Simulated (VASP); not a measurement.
# Mo: single point with PBE

The system is Mo.

```xyz
1
Lattice="0.0000 1.9676 1.8214 1.9676 0.0000 1.8214 1.9676 1.9676 0.0000" Properties=species:S:1:pos:R:3 pbc="T T T"
Mo    0.0000    0.0000    0.0000
```

This isn't the form of Mo at room conditions, which is bcc.

The cell isn't the ideal one: volume 14.102 Å^3 an atom, c/a of the conventional cell 0.9257.

```json
{"Program": "VASP 6.6.1", "Task": "single point", "Functional": "PBE", "Potentials or basis": "VASP PAW PBE potentials, release 64 (Mo_sv)", "Cutoff": "520 eV", "k mesh": "22 × 22 × 22", "Occupations": "gaussian, width 0.15 eV", "Spin": "no spin polarisation", "Dipole correction": "no", "Further INCAR settings": "ALGO = Fast; EDIFF = 1e-06; NBANDS = 13"}
```

- Pressure: 40.8 GPa
- Band gap on the k mesh: none (metal or under the smearing width)

Stress tensor (GPa, compression positive):
```
46.34  0.00  0.00
 0.00 46.34  0.00
 0.00  0.00 29.72
```

Levels at points of the mesh, in eV from the Fermi level:
```tsv
k point	band 3	band 4	band 5	band 6	band 7	band 8	band 9	band 10	band 11	band 12
(0.00, 0.00, 0.00)	-33.86	-33.81	-7.18	-1.35	-1.35	-0.33	1.38	2.78	13.10	17.93
(0.50, 0.00, 0.00)	-34.21	-33.98	-5.40	-1.89	-0.62	1.99	4.27	5.00	12.75	13.06
(0.50, 0.50, 0.00)	-34.70	-34.70	-6.07	-5.41	4.57	5.38	5.38	5.94	12.71	12.71
(0.50, 0.00, 0.50)	-34.55	-34.34	-5.94	-5.12	4.24	4.52	4.78	5.82	13.04	14.75
```

It took 52 s on 1 thread of Intel(R) Xeon(R) 6975P-C (Granite Rapids), on a shared host, peak memory 0.25 GiB.

Caveat: the pressure on the cell as given is tens of GPa.
